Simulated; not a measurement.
Runs of the program on EuGa4. The structure is tetragonal, space group I4/mmm (No. 139). Conventional cell: a = 4.420 Å, b = 4.420 Å, c = 10.720 Å, α = 90.00°, β = 90.00°, γ = 90.00°. Around Eu (site symmetry 4/mmm) lie 16 Ga at 3.38 to 3.47 Å. Around Ga (site symmetry 4mm) lie 5 Ga at 2.57 to 2.61 Å. Ga (site symmetry -4m2) is surrounded by 4 Ga at 2.61 Å.

```csv
task,level,spin,cutoff (eV),points for each segment of the path,gap on the mesh (eV),pressure (GPa),moment (μB),largest force (eV/Å)
single point,PBEsol,"collinear, random start",420,-,none,-3.5,6.87,0.37
single point,PBEsol,off,420,-,none,-5.5,-,(a)
single point,PBEsol,"collinear, ferromagnetic start",420,-,none,-3.5,6.87,0.37
band structure,r2SCAN,"non-collinear, ferromagnetic start, SOC",500,14,none,-2.1,6.88,0.37
```

Alike in all rows: potentials or basis built-in PAW; cell as given; k mesh 9 × 9 × 9; smearing fermi-dirac 0.05 eV.

Task: Estimate the missing entries.

Result: (a) 0.40.

Caveats: without U or exact exchange the f levels are misplaced, which can close gaps and shift moments and volumes; the PAW data sets come from PBE, with cores solved anew for the run's functional, which leaves a small shift of forces and pressure; spin-orbit coupling is left out, which moves the levels of the heavy elements (some runs); the magnetic or orbital state may not be the lowest (some runs).

A k mesh can miss the band edges, and rows without SOC leave out spin-orbit coupling on Eu, Ga.

A gap of «none» marks a metal or a gap under the smearing width.

Wall-clock times with 5 atoms in the input: PBEsol single point (3 runs), 16 to 49 s each on 2 threads of Arm Neoverse V2; r2SCAN band structure with spin-orbit coupling, 11 min on 2 threads of Intel Xeon Platinum 8488C (Sapphire Rapids). Launch command: `dft run input.yaml --threads 2 --pin off --max-ram 5632MiB --backend cpu --events-out ev --progress --plain --runs-dir out`. The times give a sense of scale, and aren't a controlled comparison. The hosts were shared, and the program was a development build.
